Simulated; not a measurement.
KYS2: what symmetry allows forces and stress to be

```xyz
4
Lattice="2.1107 1.2186 7.4384 -2.1107 1.2186 7.4384 0.0000 -2.4373 7.4384" Properties=species:S:1:pos:R:3 pbc="T T T"
K     0.0000    0.0000    0.0000
Y     0.0000    0.0000   11.1576
S     0.0000    0.0000    4.8710
S     0.0000    0.0000   17.4441
```

Method: DFT PBE, scalar-relativistic, plane waves, PAW.

Settings: cutoff 420 eV, Γ-centred mesh 9×9×9 on the computed 4-atom cell, Gaussian smearing of 0.02 eV; no spin polarisation.

This distorted cell has space group R-3m, with 12 operations.

Question: Without a calculation: in which directions can each atom feel a force?

Answer: A force must be left unchanged by every operation that keeps its atom in place, so it lies in the space that those operations leave fixed. Atoms that the group maps onto each other feel forces of one size.
```csv
atom,site symmetry,operations at the site,equivalent to atom,allowed force (Cartesian)
K1,-3m,12,1,none
Y2,-3m,12,2,none
S3,3m,6,3,"along (0.00, 0.00, 1.00)"
S4,3m,6,3,"along (0.00, 0.00, 1.00)"
```

That leaves 1 independent force component of 12. A relaxation in this cell that keeps the symmetry moves the atoms in these directions alone.

Question: And the stress tensor?

Answer: It must be invariant under the point group, which leaves 2 independent components: yz, xz, xy vanish; xx = yy.

Question: Do the computed values obey this?

Answer: Yes. Forces (eV/Å):
```
K1   0.000  0.000  0.000
Y2   0.000  0.000  0.000
S3   0.000  0.000  2.009
S4   0.000  0.000 -2.009
```

Stress (GPa, compression positive, xx yy zz yz xz xy): 1.32 1.32 1.71 0.00 0.00 0.00. The program imposes the same operations on density, forces and stress, so this confirms the analysis and is no independent test of the calculation.

Timing: the PBE single point behind this (4 atoms in its input) took 12 s of wall time on one thread (processor not recorded). The program was a development build.
